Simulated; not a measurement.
## NaYB₄H₁₆ — ²³Na NMR of the central transition

Cell: a Materials Project structure (computed, not necessarily an observed phase), atoms as given.

```cif
data_NaYB4H16
_symmetry_space_group_name_H-M 'C222_1'
_symmetry_Int_Tables_number 20
_cell_length_a 8.6757
_cell_length_b 12.3099
_cell_length_c 9.2174
_cell_angle_alpha 90.000
_cell_angle_beta 90.000
_cell_angle_gamma 90.000
loop_
_atom_site_label
_atom_site_type_symbol
_atom_site_symmetry_multiplicity
_atom_site_Wyckoff_symbol
_atom_site_fract_x
_atom_site_fract_y
_atom_site_fract_z
Na Na 4 a 0.0615 0.0000 0.0000
Y Y 4 b 0.5000 0.8476 0.7500
B5 B 8 c 0.5017 0.2694 0.0322
B9 B 8 c 0.2644 0.0368 0.2498
H13 H 8 c 0.4994 0.3242 0.9240
H17 H 8 c 0.5314 0.1741 0.0002
H21 H 8 c 0.3755 0.2709 0.0955
H25 H 8 c 0.3986 0.2991 0.3793
H29 H 8 c 0.1480 0.9832 0.2551
H33 H 8 c 0.2368 0.1335 0.2751
H37 H 8 c 0.3272 0.0316 0.1288
H41 H 8 c 0.3593 0.0038 0.3397
```

One atom of each set is listed; the run and its k-mesh use a cell of 44 atoms with edges of 7.53, 7.53, 9.22 Å.

Computed with an electronic-structure code: DFT, r2SCAN, plane waves and PAW, scalar-relativistic, 500 eV cutoff, Γ-centred 4×4×3 k-points, Fermi–Dirac smearing 0.02 eV.

²³Na has I = 3/2 and Q = 104.0 mb (Pyykkö 2018); at 21.1 T its Larmor frequency is ν₀ = 237.8 MHz. Only the quadrupole interaction is simulated: positions count from each site's isotropic chemical shift, and J coupling is left out, as are shift anisotropy and dipolar coupling, which fast spinning averages.

Problem. Simulate the second-order pattern (fast magic-angle spinning, Gaussian broadening 0.03 kHz) of site Na (10 H at 2.34–2.91 Å; also 2 B at 2.90 Å).

Solution. The calculation gives C_Q = -1.72 MHz and η = 0.70, so ν_Q = 0.862 MHz and the centre of gravity lies at -1.53 ppm (-0.364 kHz).

(offset (kHz), height): (-0.8900, 0), (-0.8600, 1), (-0.8300, 7), (-0.7999, 8), (-0.7699, 9), (-0.7399, 14), (-0.7098, 21), (-0.6798, 23), (-0.6498, 24), (-0.6197, 26), (-0.5897, 27), (-0.5597, 29), (-0.5296, 32), (-0.4996, 37), (-0.4696, 65), (-0.4395, 100), (-0.4095, 80), (-0.3794, 74), (-0.3494, 80), (-0.3194, 88), (-0.2893, 69), (-0.2593, 57), (-0.2293, 51), (-0.1992, 46), (-0.1692, 42), (-0.1392, 39), (-0.1091, 37), (-0.0791, 35), (-0.0491, 33), (-0.0190, 23), (0.0110, 3), (0.0410, 0)

Time and hardware: the run behind this (44 atoms in its input) took 2.9 min (wall time) on one thread of Intel Xeon Platinum 8259CL (Skylake/Cascade Lake). Launch command: `dft run input.yaml --threads 1 --pin off --max-ram 2560MiB --backend cpu --events-out ev --progress --plain --runs-dir out`. The host was shared, and the program was a development build.
